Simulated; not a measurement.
**Notes on BaMg$_{2}$Sb$_{2}$**

```
Mg Sb Ba
1.0
     2.36309    4.09299    0.00000
    -2.36309    4.09299    0.00000
     0.00000    0.00000    8.02558
Mg Sb Ba
2 2 1
Direct
  0.33330 0.33340 0.62470
  0.66670 0.66660 0.37530
  0.33330 0.33340 0.26800
  0.66670 0.66660 0.73200
  0.00000 0.00000 0.00000
```

Single point with PBE, no spin polarisation. Cutoff 420 eV, PAW datasets, 6×6×3 Γ-centred k mesh, gaussian filling (width 0.1745 eV).

Task: Metal or insulator? Give the gap.

Result: The gap is 0.84 eV, indirect (the least direct gap found is 1.60 eV). A semilocal functional usually gives too small a gap.

Task: How is the charge shared?

Result: Bader charges in e: Ba +1.24, Mg +1.47, Sb -2.09. In the mean Mg gives up most and Sb takes most.

Task: Is it stable against the elements?

Result: -0.78 eV an atom against the elements' usual phases (free molecules for gases, crystals otherwise, with no correction for O₂ or N₂), so it is bound against them; other compounds may still compete. Relaxing would lower it.

Task: What does the stress say?

Result: The pressure is 2.4 GPa (compression positive), so with the atoms held at these fractions the cell would first expand.

Task: What do density and ELF say about some of the short contacts?

Result: Mg–Sb at 2.86 Å: least valence density 0.17 e/Å³ and ELF 0.11 there, a closed-shell (ionic or weak) contact. Ba–Sb at 3.47 Å: least valence density 0.13 e/Å³ and ELF 0.15 there, a closed-shell (ionic or weak) contact. Ba–Mg at 4.06 Å: least valence density 0.05 e/Å³ and ELF 0.08 there, a closed-shell (ionic or weak) contact. These are pseudo-fields; inside the PAW spheres they differ from the all-electron ones.

Task: Which atom feels the largest force, and which way?

Result: The largest is on Sb3 (and as large on other atoms): 0.15 eV/Å, components (0.00, 0.00, -0.15). It makes 108° with the line to a nearest neighbour, Mg2 at 2.86 Å.

Origin: a database entry at a rescaled volume. Caveats: no spin-orbit coupling, which can shift this gap by tenths of an eV; wide smearing.

The run behind this (5 atoms in its input) took 50 s of wall time on one thread (processor not recorded). The program was a development build.
